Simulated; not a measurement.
The system is ThTe.

```
CELL_PARAMETERS angstrom
3.83800 0.00000 0.00000
0.00000 3.83800 0.00000
0.00000 0.00000 3.83800
ATOMIC_POSITIONS crystal
Th 0.50000 0.50000 0.50000
Te 0.00000 0.00000 0.00000
```

Base run:

* Program: an electronic-structure code
* Functional: LDA
* Potentials or basis: built-in PAW
* Cutoff: 420 eV (not typed: the program's choice for these potentials)
* k mesh: 7 × 7 × 7
* Occupations: fermi-dirac, width 0.05 eV
* Spin: no spin polarisation

Its results: band gap on the k mesh none (metal or under the smearing width); pressure -4.0 GPa.

The run is repeated on the same cell with these changes: functional from LDA to PBEsol. What comes out?

Band gap on the k mesh none (metal or under the smearing width); pressure -2.5 GPa.

PBEsol binds less tightly than LDA, so the same cell stands under more pressure.

Caveats: spin-orbit coupling is left out, which moves the levels of the heavy elements; the PAW data sets come from PBE, with cores solved anew for the run's functional, which leaves a small shift of forces and pressure.

Wall times with 2 atoms in the input: PBEsol band structure, 1.7 s; LDA band structure, 2.2 s. They ran on 2 threads of Arm Neoverse V2. This isn't a like-for-like benchmark. The hosts were shared with other jobs. The program was a development build.
